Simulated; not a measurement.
# PbO2 under changes of volume

One of the cells (13.151 Å³/atom); the others are scaled copies at fixed shape and fractional positions:

```xyz
3
Lattice="0.0000 2.7020 2.7020 2.7020 0.0000 2.7020 2.7020 2.7020 0.0000" Properties=species:S:1:pos:R:3 pbc="T T T"
Pb    0.0000    0.0000    0.0000
O     4.0530    4.0530    4.0530
O     1.3510    1.3510    1.3510
```

The cell comes from a database or a generator and needn't be the stable form of this composition.

- Program: an electronic-structure code
- Functional: r2SCAN
- Potentials or basis: all-electron LAPW, scalar-relativistic
- Cutoff: 291 eV (chosen from the basis error)
- Basis error allowed: 0.002 eV/atom
- k mesh: 9 × 9 × 9
- Occupations: fermi-dirac, width 0.05 eV
- Spin: no spin polarisation

| volume (Å³/atom) | energy over the lowest point (meV/atom) | pressure (GPa) |
| --- | --- | --- |
| 12.362 | ? | ? |
| 12.625 | 0.00 | -1.1 |
| 12.888 | 4.35 | -4.0 |
| 13.151 | 13.26 | -6.7 |
| 13.414 | 26.31 | -9.1 |
| 13.677 | 43.06 | -11.2 |
| 13.940 | 63.05 | -13.1 |

Q: What does the run at 12.362 Å³/atom give?

A: Energy over the lowest point 0.74 meV/atom; pressure 2.3 GPa.

Worked out: A Birch-Murnaghan fit of order 3 (a polynomial in V^(-2/3)) to the other rows has its minimum at 12.53 Å³/atom, just outside them, with B0 = V·E''(V) = 155 GPa and B' = 4.4. It gives 0.83 meV/atom at 12.362 Å³/atom, against the run's 0.74, and -dE/dV = 2.2 GPa, against 2.3.

Energies are extrapolated to zero smearing.

The runs don't all hold the same shells in valence.

Cost: 7 timed runs behind this (r2SCAN single point; inputs of 3 atoms) needed 8.4 to 9.2 s of wall time each (median 8.8 s), on 2 threads of Intel Xeon Platinum 8259CL (Skylake/Cascade Lake). Launch command: `dft run input.yaml --threads 2 --pin off --max-ram 6144MiB --backend cpu --events-out ev --progress --plain --runs-dir out`. The hosts were shared, and the program was a development build.
